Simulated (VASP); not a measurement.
ScS:

```
CELL_PARAMETERS angstrom
0.00000 2.58300 2.58300
2.58300 0.00000 2.58300
2.58300 2.58300 0.00000
ATOMIC_POSITIONS crystal
Sc 0.50000 0.50000 0.50000
S 0.00000 0.00000 0.00000
```

```yaml
Program: VASP 6.6.1
Task: relaxation of cell and atoms
Functional: LDA
Potentials_or_basis: VASP PAW LDA potentials, release 64 (Sc_sv, S)
Cutoff: 520 eV
k_mesh: 14 × 14 × 14
Occupations: gaussian, width 0.1 eV
Spin: no spin polarisation
```

At the start: pressure -3.9 GPa; volume 17.23 Å³/atom.

**Question.** How do energy, volume and symmetry change on relaxing?

**Answer.** Over 3 steps the energy falls by 7.5 meV/atom and the volume is 16.64 Å³/atom (-3.5 %); space group Fm-3m (No. 225, to 0.05 Å).

The path:
```
step  energy change (eV)  largest force (eV/Å)  pressure (GPa)  volume (Å³)
   1              0.0000                0.0000           -3.89        34.47
   2             -0.0066                0.0000            3.24        32.42
   3             -0.0150                0.0000           -0.01        33.27
```

Final structure:
```
Sc S
1.0
     0.00000    2.55282    2.55282
     2.55282    0.00000    2.55282
     2.55282    2.55282    0.00000
Sc S
1 1
Direct
  0.50000 0.50000 0.50000
  0.00000 0.00000 0.00000
```

The LDA cell relaxation behind this (2 atoms in its input) took 75 s (wall time) on one MPI rank of Intel Xeon Platinum 8488C (Sapphire Rapids). The command was `mpirun -np 1 vasp_std > vasp.out`. The host was shared with other jobs.
